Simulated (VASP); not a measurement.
# KNbO3 (Pm-3m) in VASP: further runs

The runs below take KNbO3 through optical spectrum, density of states, electric field gradients, core levels, with LDA.

Everything below comes from runs of VASP 6.6.1. Logs are shortened: lines on timing, memory, paths and dates and some standing lists are left out, and cuts for length are marked.

**1. The structure**

It takes space group Pm-3m (No. 221, cubic). The conventional cell has a = 4.029 Å, b = 4.029 Å, c = 4.029 Å, α = 90.00°, β = 90.00°, γ = 90.00°. Nb (site symmetry m-3m) is surrounded by 6 O at 2.01 Å. K (site symmetry m-3m) is surrounded by 12 O at 2.85 Å. O (site symmetry 4/mmm) is surrounded by 2 Nb at 2.01 Å.

Measurements of this composition are mostly on another form, of space group No. 38.

**2. Optical spectrum, LDA**

Contents of INCAR:

```
SYSTEM = KNbO3
ALGO = Fast
CSHIFT = 0.1
EDIFF = 1E-6
ENCUT = 520
ISIF = 2
ISMEAR = 0
LASPH = .TRUE.
LCHARG = .FALSE.
LOPTICS = .TRUE.
LREAL = .FALSE.
LWAVE = .FALSE.
NBANDS = 68
NEDOS = 2000
NELM = 60
PREC = Accurate
SIGMA = 0.02
```

Contents of KPOINTS:

```
k-points
0
G
  7 7 7
  0 0 0
```

Contents of POSCAR:

```
KNbO3
1.0
    4.0291827800      0.0000000000      0.0000000000
    0.0000000000      4.0291827800      0.0000000000
    0.0000000000      0.0000000000      4.0291827800
Nb K O
1 1 3
Direct
    0.5000000000      0.5000000000      0.5000000000
    0.0000000000      0.0000000000      0.0000000000
    0.5000000000      0.5000000000      0.0000000000
    0.5000000000      0.0000000000      0.5000000000
    0.0000000000      0.5000000000      0.5000000000
```

Potentials or basis: VASP PAW LDA potentials, release 64 (Nb_sv, K_sv, O).

On the command line:

```sh
$ cat potpaw_LDA.64/Nb_sv/POTCAR potpaw_LDA.64/K_sv/POTCAR potpaw_LDA.64/O/POTCAR > POTCAR
$ mpirun -np 1 vasp_std > vasp.out
```

OUTCAR:

```text
SYSTEM = KNbO3
   EDIFF = 1E-6
   ENCUT = 520
   ISIF = 2
   ISMEAR = 0
   LASPH = .TRUE.
   LREAL = .FALSE.
   NELM = 60
   PREC = Accurate

 ion  position               nearest neighbor table
   1  0.500  0.500  0.500-   3 2.01   4 2.01   5 2.01   3 2.01   4 2.01   5 2.01
   2  0.000  0.000  0.000-   3 2.85   4 2.85   5 2.85   4 2.85   5 2.85   3 2.85   5 2.85   5 2.85
                             3 2.85   4 2.85   4 2.85   3 2.85
   3  0.500  0.500  0.000-   1 2.01   1 2.01   2 2.85   2 2.85   2 2.85   2 2.85
   4  0.500  0.000  0.500-   1 2.01   1 2.01   2 2.85   2 2.85   2 2.85   2 2.85
   5  0.000  0.500  0.500-   1 2.01   1 2.01   2 2.85   2 2.85   2 2.85   2 2.85

  LATTYP: Found a simple cubic cell.
 ALAT       =     4.0291827800

  Lattice vectors:

 A1 = (   4.0291827800,   0.0000000000,   0.0000000000)
 A2 = (   0.0000000000,   4.0291827800,   0.0000000000)
 A3 = (   0.0000000000,   0.0000000000,   4.0291827800)

Analysis of symmetry for initial positions (statically):
=====================================================================
 Subroutine PRICEL returns:
 Original cell was already a primitive cell.

 Routine SETGRP: Setting up the symmetry group for a
 simple cubic supercell.

 Subroutine GETGRP returns: Found 48 space group operations
 (whereof 48 operations were pure point group operations)
 out of a pool of 48 trial point group operations.

The static configuration has the point symmetry O_h .

Analysis of symmetry for dynamics (positions and initial velocities):
=====================================================================
 Subroutine PRICEL returns:
 Original cell was already a primitive cell.

 Routine SETGRP: Setting up the symmetry group for a
 simple cubic supercell.

 Subroutine GETGRP returns: Found 48 space group operations
 (whereof 48 operations were pure point group operations)
 out of a pool of 48 trial point group operations.

The dynamic configuration has the point symmetry O_h .

 Subroutine INISYM returns: Found 48 space group operations
 (whereof 48 operations are pure point group operations),
 and found     1 'primitive' translations

----------------------------------------------------------------------------------------

                                     Primitive cell

  volume of cell :      65.4110

  direct lattice vectors                    reciprocal lattice vectors
     4.029182780  0.000000000  0.000000000     0.248189287  0.000000000  0.000000000
     0.000000000  4.029182780  0.000000000     0.000000000  0.248189287  0.000000000
     0.000000000  0.000000000  4.029182780     0.000000000  0.000000000  0.248189287

  length of vectors
     4.029182780  4.029182780  4.029182780     0.248189287  0.248189287  0.248189287

  position of ions in fractional coordinates (direct lattice)
     0.500000000  0.500000000  0.500000000
     0.000000000  0.000000000  0.000000000
     0.500000000  0.500000000  0.000000000
     0.500000000  0.000000000  0.500000000
     0.000000000  0.500000000  0.500000000

  ion indices of the primitive-cell ions
   primitive index   ion index
                 1           1
                 2           2
                 3           3
[... 89 lines left out ...]
     AMIX_MAG =   1.60;   BMIX_MAG =  1.00
  volume/ion in A,a.u.               =      13.08        88.28
  Fermi-wavevector in a.u.,A,eV,Ry     =   1.389562  2.625891 26.271244  1.930882
  Thomas-Fermi vector in A             =   2.513581
   LORBIT       =      0    0 simple, 1 ext, 2 COOP (PROOUT), +10 PAW based schemes
   GGA     = CA    functional components
   LHFCALC =     F    Hartree Fock is set to
   AEXX    =    0.0000 exact exchange contribution
   IVDW    =     0    specifies the selected vdW correction
   LEPSILON=     F    determine dielectric tensor
   LRPA    =     F    only Hartree local field effects (RPA)
 non-spin polarized calculation
 RMM-DIIS sequential band-by-band and
 Gauss-broadening in eV      SIGMA  =   0.02
  energy-cutoff  :      520.00
  volume of cell :       65.41
 maximum number of plane-waves:      1791
 NGX is ok and might be reduce to    30
   NGX = 15   NGY = 15   NGZ = 15

 number of electron      39.9999979 magnetization

 Free energy of the ion-electron system (eV)
  ---------------------------------------------------
  ext. energy  EPLUGINS =         0.00000000
  ---------------------------------------------------
  free energy    TOTEN  =       -42.75132359 eV

  energy without entropy =      -42.75132359  energy(sigma->0) =      -42.75132359

 E-fermi :   2.8937     XC(G=0): -11.2567

 val. band max:        2.7729704236   @ k =   0.4286   0.4286   0.4286
 cond. band min:       4.2488959249   @ k =   0.0000   0.0000   0.0000
 fundamental gap:      1.4759255014
 Fermi energy:         2.8936866140

 k-point     1 :       0.0000    0.0000    0.0000
  band No.  band energies     occupation
      1     -51.8158      2.00000
      2     -28.0421      2.00000
      3     -28.0421      2.00000
      4     -28.0421      2.00000
      5     -24.0677      2.00000
      6     -13.9936      2.00000
[... 689 lines left out ...]
     31      14.5863      0.00000
     32      16.4626      0.00000
 [bands above 32 left out]

------------------------ aborting loop because EDIFF is reached ----------------------------------------

  FORCE on cell =-STRESS in cart. coord.  units (eV):
  Direction    XX          YY          ZZ          XY          YZ          ZX
  --------------------------------------------------------------------------------------
  -------------------------------------------------------------------------------------
  Total       -4.0895447     -4.0895447     -4.0895447     -0.0000000     -0.0000000     -0.0000000
  in kB     -100.1692996   -100.1692996   -100.1692996     -0.0000000     -0.0000000     -0.0000000
  external PRESSURE =    -100.1692996 kB  Pullay stress =       0.0000000 kB

 VOLUME and BASIS-vectors are now :
 -----------------------------------------------------------------------------
  energy-cutoff  :      520.00
  volume of cell :       65.41
      direct lattice vectors                 reciprocal lattice vectors
     4.029182780  0.000000000  0.000000000     0.248189287  0.000000000  0.000000000
     0.000000000  4.029182780  0.000000000     0.000000000  0.248189287  0.000000000
     0.000000000  0.000000000  4.029182780     0.000000000  0.000000000  0.248189287

 POSITION                                       TOTAL-FORCE (eV/Angst)
 -----------------------------------------------------------------------------------
      2.01459      2.01459      2.01459         0.000000      0.000000      0.000000
      0.00000      0.00000      0.00000         0.000000      0.000000      0.000000
      2.01459      2.01459      0.00000         0.000000      0.000000      0.000000
      2.01459      0.00000      2.01459         0.000000      0.000000      0.000000
      0.00000      2.01459      2.01459         0.000000      0.000000      0.000000
 -----------------------------------------------------------------------------------
    total drift:                                0.000000      0.000000     -0.000000

  FREE ENERGIE OF THE ION-ELECTRON SYSTEM (eV)
  ---------------------------------------------------
  free  energy   TOTEN  =       -42.7513235860 eV

  energy  without entropy=      -42.7513235860  energy(sigma->0) =      -42.75132359

 electrical conductivity sigma (Mega S m-1) (frequency dependency in vasprun.xml)
  --------------------------------------------------------------------------------------
       0.000       0.000       0.000
       0.000       0.000      -0.000
       0.000      -0.000       0.000

  frequency dependent IMAGINARY DIELECTRIC FUNCTION (independent particle, no local field effects) density-density
     E(ev)      X         Y         Z        XY        YZ        ZX
  --------------------------------------------------------------------------------------------------------------
     0.00000     0.00000     0.00000     0.00000     0.00000     0.00000     0.00000
     1.16085     0.11962     0.11962     0.11962    -0.00000    -0.00000    -0.00000
     2.32171     5.32040     5.32040     5.32040    -0.00000    -0.00000    -0.00000
     3.48256     9.23127     9.23127     9.23127    -0.00000    -0.00000    -0.00000
     4.64342     6.72733     6.72733     6.72733     0.00000    -0.00000     0.00000
     5.80427     1.48020     1.48020     1.48020     0.00000    -0.00000    -0.00000
[... 92 lines left out ...]
   113.76368     0.00009     0.00009     0.00009     0.00000     0.00000    -0.00000
   114.92454     0.00009     0.00009     0.00009     0.00000     0.00000    -0.00000

  frequency dependent      REAL DIELECTRIC FUNCTION (independent particle, no local field effects) density-density
     E(ev)        X           Y           Z          XY          YZ          ZX
  --------------------------------------------------------------------------------------------------------------
     0.00000     6.86375     6.86375     6.86375    -0.00000    -0.00000    -0.00000
     1.16085     7.43422     7.43422     7.43422    -0.00000    -0.00000    -0.00000
     2.32171     8.54924     8.54924     8.54924    -0.00000    -0.00000    -0.00000
     3.48256     2.67517     2.67517     2.67517    -0.00000    -0.00000    -0.00000
     4.64342     0.07460     0.07460     0.07460     0.00000     0.00000    -0.00000
     5.80427     1.73196     1.73196     1.73196    -0.00000     0.00000     0.00000
[... 92 lines left out ...]
   113.76368     0.95002     0.95002     0.95002    -0.00000    -0.00000    -0.00000
   114.92454     0.95109     0.95109     0.95109    -0.00000    -0.00000    -0.00000

  frequency dependent IMAGINARY DIELECTRIC FUNCTION (independent particle, no local field effects) current-current
     E(ev)      X         Y         Z        XY        YZ        ZX
  --------------------------------------------------------------------------------------------------------------
     0.00000    20.20223    20.20223    20.20223    -0.00000     0.00000     0.00000
     1.16085     1.22733     1.22733     1.22733    -0.00000     0.00000     0.00000
     2.32171     5.95947     5.95947     5.95947    -0.00000     0.00000    -0.00000
     3.48256     9.32826     9.32826     9.32826    -0.00000    -0.00000    -0.00000
     4.64342     6.67996     6.67996     6.67996    -0.00000    -0.00000     0.00000
     5.80427     1.50561     1.50561     1.50561    -0.00000    -0.00000     0.00000
[... 92 lines left out ...]
   113.76368     0.00001     0.00001     0.00001     0.00000    -0.00000     0.00000
   114.92454     0.00001     0.00001     0.00001     0.00000    -0.00000     0.00000

  frequency dependent      REAL DIELECTRIC FUNCTION (independent particle, no local field effects) current-current
     E(ev)        X           Y           Z          XY          YZ          ZX
  --------------------------------------------------------------------------------------------------------------
     0.00000     6.84750     6.84750     6.84750    -0.00000     0.00000     0.00000
     1.16085     7.40977     7.40977     7.40977    -0.00000     0.00000     0.00000
     2.32171     8.09548     8.09548     8.09548    -0.00000     0.00000     0.00000
     3.48256     2.14233     2.14233     2.14233    -0.00000     0.00000     0.00000
     4.64342    -0.21699    -0.21699    -0.21699     0.00000     0.00000    -0.00000
     5.80427     1.68403     1.68403     1.68403     0.00000    -0.00000    -0.00000
[... 92 lines left out ...]
   113.76368     0.95003     0.95003     0.95003    -0.00000    -0.00000    -0.00000
   114.92454     0.95109     0.95109     0.95109    -0.00000    -0.00000    -0.00000
```

Run time: 41 s. Hardware: 1 thread of Intel Xeon 6975P-C (Granite Rapids), shared host; peak memory 0.24 GiB.

Results:

* Free energy: -42.7513 eV
* Pressure: -10.0 GPa
* Band gap on the k mesh: 1.48 eV, indirect (least direct gap 2.09 eV)

Dielectric function (mean over the directions given):
```csv
energy (eV),real part,imaginary part
0.29,6.89,0.02
0.75,7.08,0.06
1.28,7.59,0.14
1.80,8.90,0.48
2.26,9.45,4.70
2.79,9.08,2.23
3.31,6.44,13.11
3.77,2.42,3.22
4.30,7.87,8.77
4.82,1.69,5.71
5.28,-1.25,3.40
5.80,1.73,1.48
6.33,2.36,1.23
6.79,3.77,4.09
7.31,3.81,1.94
7.84,1.93,3.65
8.36,0.94,3.25
8.82,2.82,2.27
9.34,0.92,5.72
9.87,0.22,3.62
10.33,-0.29,2.16
10.85,0.55,1.78
11.38,0.70,1.63
11.84,1.11,1.58
12.36,1.05,1.68
12.89,0.71,2.28
13.35,0.46,1.70
13.87,0.19,1.26
14.39,0.48,0.99
14.92,0.69,1.20
15.38,1.26,0.86
15.90,1.09,1.34
16.43,1.26,0.88
16.89,1.41,1.24
17.41,1.68,1.15
17.94,1.36,1.32
18.40,1.70,1.18
18.92,1.91,1.90
19.44,2.18,2.26
19.97,1.43,2.77
```

Caveat: spectra need much finer meshes, so this one isn't converged; independent-particle spectra lack excitons; an odd mesh through Γ misses points on the zone boundary, where band edges often lie.

**3. Density of states, LDA**

POSCAR is that of step 2.

Contents of INCAR.step1:

```
  PREC = Accurate
  ENCUT = 520
  EDIFF = 1E-6
  ISMEAR = 0
  SIGMA = 0.02
  LREAL = False
  LASPH = True
  NELM = 60
  ALGO = Normal
  ISIF = 2
  LWAVE = False
  LCHARG = True
  LMAXMIX = 4
  GGA = CA
  NBANDS = 28
```

Contents of KPOINTS.step1:

```
regular mesh
0
Gamma
  7 7 7
```

Contents of INCAR.step2:

```
  PREC = Accurate
  ENCUT = 520
  EDIFF = 1E-6
  ISMEAR = -5
  SIGMA = 0.02
  LREAL = False
  LASPH = True
  NELM = 60
  ALGO = Normal
  ISIF = 2
  LWAVE = False
  LCHARG = False
  LMAXMIX = 4
  GGA = CA
  LORBIT = 10
  NBANDS = 28
  NEDOS = 1001
  ICHARG = 11
```

Contents of KPOINTS.step2:

```
regular mesh
0
Gamma
  11 11 11
```

Potentials or basis: VASP PAW LDA potentials, release 64 (Nb_sv, K_sv, O).

On the command line:

```sh
$ cat potpaw_LDA.64/Nb_sv/POTCAR potpaw_LDA.64/K_sv/POTCAR potpaw_LDA.64/O/POTCAR > POTCAR
$ cp INCAR.step1 INCAR
$ cp KPOINTS.step1 KPOINTS
$ mpirun -np 1 vasp_std > vasp.out
$ cp INCAR.step2 INCAR
$ cp KPOINTS.step2 KPOINTS
$ mpirun -np 1 vasp_std > vasp.out
```

Run time: 41 s. Hardware: 1 thread of Intel Xeon 6975P-C (Granite Rapids), shared host; peak memory 0.21 GiB.

The run converged. Its results:

```
Valence electrons inside the program's atomic spheres : Nb 10.32; K 7.58; O 5.01
```

Levels at points of the mesh, in eV from the valence-band top:
```
           k point  band 17  band 18  band 19  band 20  band 21  band 22  band 23  band 24
(0.00, 0.00, 0.00)    -1.03    -0.65    -0.65    -0.65     1.44     1.44     1.44     5.24
```

States per cell in windows of 0.5 eV (zero at the valence-band top; states under -8 eV left out):
```
from (eV)  total  Nb1_d  O3_p  O4_p  O5_p  Nb1_p  Nb1_s
     -8.0   0.00   0.00  0.00  0.00  0.00   0.00   0.00
     -7.5   0.00   0.00  0.00  0.00  0.00   0.00   0.00
     -7.0   0.00   0.00  0.00  0.00  0.00   0.00   0.00
     -6.5   0.00   0.00  0.00  0.00  0.00   0.00   0.00
     -6.0   0.00   0.00  0.00  0.00  0.00   0.00   0.00
     -5.5   0.70   0.24  0.12  0.12  0.12   0.00   0.01
     -5.0   1.20   0.31  0.20  0.20  0.20   0.01   0.04
     -4.5   1.15   0.21  0.18  0.18  0.18   0.01   0.04
     -4.0   1.75   0.28  0.27  0.27  0.27   0.02   0.03
     -3.5   1.96   0.29  0.32  0.32  0.32   0.03   0.02
     -3.0   2.60   0.34  0.44  0.44  0.44   0.06   0.02
     -2.5   1.35   0.11  0.25  0.25  0.25   0.05   0.01
     -2.0   1.29   0.06  0.26  0.26  0.26   0.03   0.01
     -1.5   2.63   0.06  0.57  0.57  0.57   0.02   0.00
     -1.0   2.40   0.03  0.55  0.55  0.55   0.01   0.00
     -0.5   1.36   0.00  0.33  0.33  0.33   0.00   0.00
      0.0   0.04   0.00  0.01  0.01  0.01   0.00   0.00
      0.5   0.00   0.00  0.00  0.00  0.00   0.00   0.00
      1.0   0.00   0.00  0.00  0.00  0.00   0.00   0.00
      1.5   0.31   0.22  0.01  0.01  0.01   0.00   0.00
      2.0   0.39   0.26  0.01  0.01  0.01   0.00   0.00
      2.5   0.59   0.37  0.03  0.03  0.03   0.00   0.00
      3.0   0.83   0.51  0.05  0.05  0.05   0.00   0.00
      3.5   1.31   0.81  0.09  0.09  0.09   0.00   0.00
      4.0   1.66   1.04  0.12  0.12  0.12   0.00   0.00
      4.5   0.83   0.54  0.05  0.05  0.05   0.00   0.00
      5.0   0.27   0.19  0.01  0.01  0.01   0.00   0.00
      5.5   0.37   0.29  0.01  0.01  0.01   0.00   0.00
      6.0   0.51   0.36  0.01  0.01  0.01   0.00   0.01
      6.5   0.51   0.31  0.02  0.02  0.02   0.00   0.01
      7.0   0.39   0.20  0.02  0.02  0.02   0.00   0.01
      7.5   0.55   0.23  0.02  0.02  0.02   0.01   0.02
```

[end of part 1 of 2]
